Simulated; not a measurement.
# Ti2Ag (I4/mmm): notebook

Runs on Ti2Ag. Level: PBEsol. Tasks: band structure.

Everything below comes from runs of the program. Logs are shortened: lines on timing, memory, paths and dates and some standing lists are left out, and cuts for length are marked.

**1. Starting point**

Symmetry: I4/mmm, No. 139, tetragonal system. The conventional cell has a = 2.945 Å, b = 2.945 Å, c = 11.824 Å, α = 90.00°, β = 90.00°, γ = 90.00°. Ag (site symmetry 4/mmm) has 8 Ti at 2.91 Å and 4 Ag at 2.95 Å as nearest neighbours. Ti (site symmetry 4mm) has 8 Ti at 2.79 to 2.95 Å and 4 Ag at 2.91 Å as nearest neighbours.

The cell comes from a database or a generator and needn't be the stable form of this composition.

**2. Band structure, PBEsol**

The input, input.yaml:

```yaml
crystal:
  lattice:
    - [-1.47266412, 1.47266412, 5.91195787]
    - [1.47266412, -1.47266412, 5.91195787]
    - [1.47266412, 1.47266412, -5.91195787]
  atoms:
    - { symbol: Ag, position: [0.0, 0.0, 0.0] }
    - { symbol: Ti, position: [0.67151062, 0.67151062, 0.0] }
    - { symbol: Ti, position: [0.32848938, 0.32848938, 0.0] }
kpoints:
  mp_grid: { grid: [10, 10, 10] }
  band_path:
    path:
      - [0.0, 0.0, 0.0]
      - [-0.5, 0.5, 0.0]
      - [-0.5, 0.5, -0.0310252118]
      - [-0.2655126059, 0.2655126059, -0.2655126059]
      - [0.0, 0.0, 0.0]
      - [0.5, 0.5, -0.5]
      - [0.2655126059, 0.7344873941, -0.7344873941]
      - [0.0, 0.5, -0.5]
    npoints: 12
scf:
  occupations: { method: fermi_dirac, width: 0.05 }
hamiltonian:
  xc: pbesol
  pseudopotentials: { kind: all_electron, lapw: { basis_error: 0.002 } }
output:
  forces: true
  stress: true
  eigenvalues: true
```

Potentials or basis: all-electron LAPW, scalar-relativistic.

The run is started by

```sh
$ dft run input.yaml --threads 2 --pin off --max-ram 8192MiB --backend cpu --events-out ev --progress --plain --runs-dir out
```

The program printed:

```text
Warning: RAYON_NUM_THREADS=2 ignored (pool sized by the plan → 2); use --threads N
LAPW: plane waves up to 7.563 Å⁻¹, error target 2.0e-3 eV per atom; small_component_spin mean_spin; Ti in spheres of 1.395 Å, 12 of its electrons in bands, Dirac shells []; Ag in spheres of 1.459 Å, 19 of its electrons in bands, Dirac shells [] (how accurate: hamiltonian.pseudopotentials.lapw.basis_error, Limitations)
Engine: dft, x86_64-unknown-linux-gnu
Pseudopotentials: kind: all_electron
Pseudopotential: Ag, LAPW, valence charge 19, lapw/all_electron/scalar/gaussian/Ag, Koelling and Harmon's equation, gaussian nucleus
Pseudopotential: Ti, LAPW, valence charge 12, lapw/all_electron/scalar/gaussian/Ti, Koelling and Harmon's equation, gaussian nucleus
Functional definition: PBEsol
  exchange = pbesol_x
  correlation = pbesol_c
Crystal: 3 atoms, lattice volume = 51.286 Å³
Basis set: ecut = 217.93358842577666 eV, 387 PW (Γ), FFT grids on a1+a3, a2+a3, a3, exchange–correlation at level 2
Bands: 26, of which v1, the nominal top of the filled ones, is band 22 counted from 1 (21 counted from 0)
Symmetry: 16 space group operations
Space group: I4/mmm (ITA 139), of the structure as read, at distance tolerance 3.7e-5 Å
k-points: 102 of 1000
Non-local potential: Ag, projectors of the file, none
Non-local potential: Ti, projectors of the file, none
Initial density: superposition of atomic densities (chi_scale 0.1, normalization cell, long waves kept (reshape's long-wave potential 0.04 eV rms))
Initial wavefunctions: plane waves of lowest kinetic energy (no species holds an atomic orbital)
Functional: x = pbesol(κ = 0.804, μ = 0.12345679012345678), c = pbesol(β = 0.046)
iter 1 solved again at ethr=3.17e-2 eV; its pass at ethr=1.00e-1 eV (dr2=1.36e1 eV) is discarded
SCF iter   1: F=—  HF=-191006.578825 eV  |F-HF|=—  |Δ(HF+E_count)|=         —  Δρ=6.76e-2  dr2=1.36e1  ethr=3.17e-2  ⟨swp⟩=2.0  Hψ=19996  notcnv=0
preconditioner: auto → Kerker (q_TF=auto, 2.649 Å⁻¹)  [metal: Δε(μ)=0.003 eV  Ē_g=3.438 eV  σ=0.050 eV  W_gap=0.02  n_scr=12 (ndim 8)  ℏωp=22.6 eV  f_vac=0.000  D(μ)=3.19/eV (n_scr^D=34)]
iter 2 solved again at ethr=1.84e-3 eV; its pass at ethr=3.17e-2 eV (dr2=7.90e-1 eV) is discarded
SCF iter   2: F=—  HF=-191006.395529 eV  |F-HF|=—  |Δ(HF+E_count)|=   1.83e-1  Δρ=3.37e-2  dr2=7.90e-1  ethr=1.84e-3  ⟨swp⟩=2.0  Hψ=14346  notcnv=0
SCF iter   3: F=—  HF=-191003.724555 eV  |F-HF|=—  |Δ(HF+E_count)|=    2.67e0  Δρ=2.06e-2  dr2=1.20e0  ethr=1.84e-3  ⟨swp⟩=3.0  Hψ=9394  notcnv=0
SCF iter   4: F=—  HF=-191003.606616 eV  |F-HF|=—  |Δ(HF+E_count)|=         —  Δρ=1.52e-2  dr2=8.01e-1  ethr=1.84e-3  ⟨swp⟩=2.0  Hψ=8670  notcnv=0
the basis was enlarged: its passes take 215.7 KiB over the memory plan, 2 of 2 planned eigensolver slots
SCF iter   5: F=—  HF=-191003.407482 eV  |F-HF|=—  |Δ(HF+E_count)|=   1.99e-1  Δρ=3.30e-3  dr2=2.13e-2  ethr=1.84e-3  ⟨swp⟩=2.0  Hψ=8671  notcnv=0
SCF iter   6: F=—  HF=-191003.404709 eV  |F-HF|=—  |Δ(HF+E_count)|=   2.77e-3  Δρ=1.84e-3  dr2=5.53e-3  ethr=4.94e-5  ⟨swp⟩=3.0  Hψ=8872  notcnv=0
SCF iter   7: F=—  HF=-191003.401451 eV  |F-HF|=—  |Δ(HF+E_count)|=   3.26e-3  Δρ=6.34e-4  dr2=3.74e-4  ethr=1.29e-5  ⟨swp⟩=2.1  Hψ=8304  notcnv=0
SCF iter   8: F=—  HF=-191003.401273 eV  |F-HF|=—  |Δ(HF+E_count)|=   1.78e-4  Δρ=3.23e-4  dr2=1.22e-4  ethr=8.71e-7  ⟨swp⟩=2.5  Hψ=8364  notcnv=0
SCF iter   9: F=—  HF=-191003.401252 eV  |F-HF|=—  |Δ(HF+E_count)|=   2.03e-5  Δρ=1.87e-4  dr2=7.71e-5  ethr=2.83e-7  ⟨swp⟩=2.0  Hψ=8294  notcnv=0
SCF iter  10: F=—  HF=-191003.401228 eV  |F-HF|=—  |Δ(HF+E_count)|=   2.45e-5  Δρ=5.46e-5  dr2=5.13e-6  ethr=1.79e-7  ⟨swp⟩=2.0  Hψ=8293  notcnv=0
SCF iter  11: F=—  HF=-191003.401226 eV  |F-HF|=—  |Δ(HF+E_count)|=   2.01e-6  Δρ=1.36e-5  dr2=1.86e-7  ethr=1.19e-8  ⟨swp⟩=2.0  Hψ=8294  notcnv=0
SCF iter  12: F=-191003.401226 eV  HF=-191003.401226 eV  |F-HF|=2.88e-8  |Δ(HF+E_count)|=   2.12e-8  Δρ=6.02e-6  dr2=3.99e-8  ethr=4.32e-10  ⟨swp⟩=2.0  Hψ=8294  notcnv=0
SCF 1 converged in 12 iterations: F = -191003.401226 eV  dr2 = 3.99e-8
NSCF: frozen V_eff on 85 k-points
SCF converged after 12 iterations
Free energy (F): -191003.401226 eV
Harris-Foulkes:  -191003.401226 eV  (|F-HF|=2.88e-8)
Internal energy: -191003.387153 eV  (E = F + TS)
E sigma→0 (E₀):  -191003.394189 eV
Entropy (-TS):   -0.014073 eV (-4.691 meV/atom)
Fermi energy:    15.642124 eV
--- Per-component energies (eV) ---
  E_band       = -539.230126
  E_kinetic    = 198019.036846
  E_xc         = -6239.617499
  E_electrostatic = -382782.806500  (all electrons and nuclei)
  E_smearing   = -0.014073  (= −TS)
  E_closure    = 0.000000  (closes the sum)
  E_atoms      = -190985.419465  (free atoms, spherical and without spin; not in F)
  Σ components = -191003.401226   (vs F -191003.401226, Δ=0.00e0)
  Basis errors (estimates in eV, not in F): energy 3.9e-4 per atom: plane waves 2.6e-4 (1.4e-4 summed), levels above the bands 4.8e-19, relativity 7.5e-9, radial functions 1.2e-4, core shells 3.7e-7; eigenvalues (radial functions only) 1.5e-6; not estimated: angular momenta, meshes, grids; target (lapw.basis_error) 2.0e-3; muffin-tin radii Ti 1.395 Å, Ag 1.459 Å
--- Forces (eV/Å), atoms counted from 1 ---
  atom   1  Ag    -0.00000000     0.00000000     0.00000000
  atom   2  Ti     0.00000000    -0.00000000     0.03362668
  atom   3  Ti     0.00000000    -0.00000000    -0.03362668
  max |Σ_I F_I| component: 1.39e-17 eV/Å
--- Stress (GPa, compression-positive) ---
       -3.676930       0.000000       0.000000
        0.000000      -3.676930      -0.000000
        0.000000      -0.000000      -3.036898
  P = ⅓ Tr σ = -3.4636 GPa (-34.636 kbar)
--- Band table (eV; the first three rows and the last of 102) ---
  k-point 0: bands = ["-76.8581", "-41.1134", "-40.9874", "-40.3214", "-40.3008", "-40.3008", "-17.6098", "-17.3371", "-17.3371", "-17.2203", "-17.1394", "-17.1394", "8.4918", "9.5853", "9.8140", "11.0855", "11.0855", "11.6160", "12.4711", "14.0426", "14.1272", "15.9606", "16.3892", "16.8230", "16.8230", "17.8510"]
  k-point 1: bands = ["-76.8572", "-41.1008", "-40.9858", "-40.3211", "-40.3067", "-40.3066", "-17.6010", "-17.3860", "-17.3700", "-17.1875", "-17.1778", "-17.1609", "8.9004", "9.7466", "9.9876", "10.8972", "10.9665", "11.4650", "12.8857", "14.1183", "14.2364", "16.0279", "16.0488", "16.7140", "17.2379", "17.4544"]
  k-point 2: bands = ["-76.8551", "-41.0673", "-40.9824", "-40.3223", "-40.3218", "-40.3200", "-17.5880", "-17.4557", "-17.4478", "-17.2648", "-17.2170", "-17.1660", "9.9303", "10.2198", "10.3621", "10.5479", "10.6822", "11.1831", "13.7994", "14.1532", "14.6541", "15.9799", "16.2395", "16.6070", "16.7184", "17.2757"]
  k-point 101: bands = ["-76.8581", "-41.1171", "-40.9830", "-40.3221", "-40.3008", "-40.3008", "-17.6015", "-17.3368", "-17.3368", "-17.2294", "-17.1396", "-17.1396", "9.0344", "9.5719", "10.1709", "10.4925", "11.0869", "11.0869", "11.6170", "14.1864", "14.4565", "15.7975", "16.5732", "16.5732", "17.4228", "17.8219"]
```

It took 33 s on 2 threads of Intel Xeon Platinum 8259CL at 2.50GHz (Skylake/Cascade Lake), shared host; peak memory 0.56 GiB.

Results:

```
Free energy             : -191003.4012 eV
Pressure                : -3.5 GPa
Largest force           : 0.034 eV/Å
Band gap along the path : none (metal or under the smearing width)
```

Forces on the atoms (eV/Å):
```
Ag   0.000  0.000  0.000
Ti   0.000  0.000  0.034
Ti   0.000  0.000 -0.034
```

Stress tensor (GPa, compression positive):
```
-3.68  0.00  0.00
 0.00 -3.68  0.00
 0.00  0.00 -3.04
```

Levels at the corners of the path, in eV from the Fermi level:
| point | band 19 | band 20 | band 21 | band 22 | band 23 | band 24 | band 25 | band 26 |
| --- | --- | --- | --- | --- | --- | --- | --- | --- |
| Γ | -3.17 | -1.60 | -1.51 | 0.32 | 0.75 | 1.18 | 1.18 | 2.21 |
| X | -1.52 | -1.49 | -0.86 | -0.17 | 1.81 | 2.29 | 2.34 | 2.44 |
| Y | -1.49 | -1.49 | -0.87 | -0.28 | 1.75 | 2.28 | 2.31 | 2.43 |
| S | -1.72 | -1.13 | -0.59 | -0.56 | 0.40 | 0.60 | 0.79 | 0.92 |
| Γ | -3.17 | -1.60 | -1.51 | 0.32 | 0.75 | 1.18 | 1.18 | 2.21 |
| Z | -4.03 | -1.46 | -1.19 | 0.16 | 0.93 | 0.93 | 1.78 | 2.18 |
| S1 | -1.72 | -1.13 | -0.59 | -0.56 | 0.40 | 0.60 | 0.79 | 0.92 |
| N | -1.74 | -1.09 | -0.96 | -0.03 | 0.45 | 0.47 | 0.74 | 0.92 |

Caveat: the k mesh is thin for a metal, which can move the energy by tens of meV per atom.

**3. Band structure, PBEsol, spin-orbit coupling, no magnetisation**

input.yaml, as its differences from that of step 2:

```diff
@@ -27,2 +27,5 @@
   pseudopotentials: { kind: all_electron, lapw: { basis_error: 0.002 } }
+magnetization:
+  noncollinear: true
+  spin_orbit: true
 output:
```

Potentials or basis: all-electron LAPW, relativistic spinors.

The run is started by

```sh
$ dft run input.yaml --threads 2 --pin off --max-ram 8192MiB --backend cpu --events-out ev --progress --plain --runs-dir out
```

Run time: 3.7 min. Hardware: 2 threads of Intel Xeon Platinum 8259CL at 2.50GHz (Skylake/Cascade Lake), shared host; peak memory 1 GiB.

It converged, with:

| Item | Value |
| --- | --- |
| Free energy | -191036.7840 eV |
| Pressure | -3.5 GPa |
| Largest force | 0.025 eV/Å |
| Band gap along the path | none (metal or under the smearing width) |

Forces on the atoms (eV/Å):
```
Ag   0.000  0.000  0.000
Ti   0.000  0.000  0.025
Ti   0.000  0.000 -0.025
```

Stress tensor (GPa, compression positive):
```
-3.72  0.00  0.00
 0.00 -3.72  0.00
 0.00  0.00 -3.10
```

Levels at the corners of the path, in eV from the Fermi level:
```csv
point,band 41,band 42,band 43,band 44,band 45,band 46,band 47,band 48
Γ,-1.51,-1.51,0.32,0.32,0.74,0.74,1.17,1.17
X,-0.86,-0.86,-0.17,-0.17,1.81,1.81,2.30,2.30
Y,-0.87,-0.87,-0.28,-0.28,1.74,1.74,2.28,2.28
S,-0.62,-0.62,-0.54,-0.54,0.40,0.40,0.60,0.60
Γ,-1.51,-1.51,0.32,0.32,0.74,0.74,1.17,1.17
Z,-1.18,-1.18,0.16,0.16,0.92,0.92,0.95,0.95
S1,-0.62,-0.62,-0.54,-0.54,0.40,0.40,0.60,0.60
N,-0.96,-0.96,-0.03,-0.03,0.45,0.45,0.47,0.47
```

Caveat: the k mesh is thin for a metal, which can move the energy by tens of meV per atom.
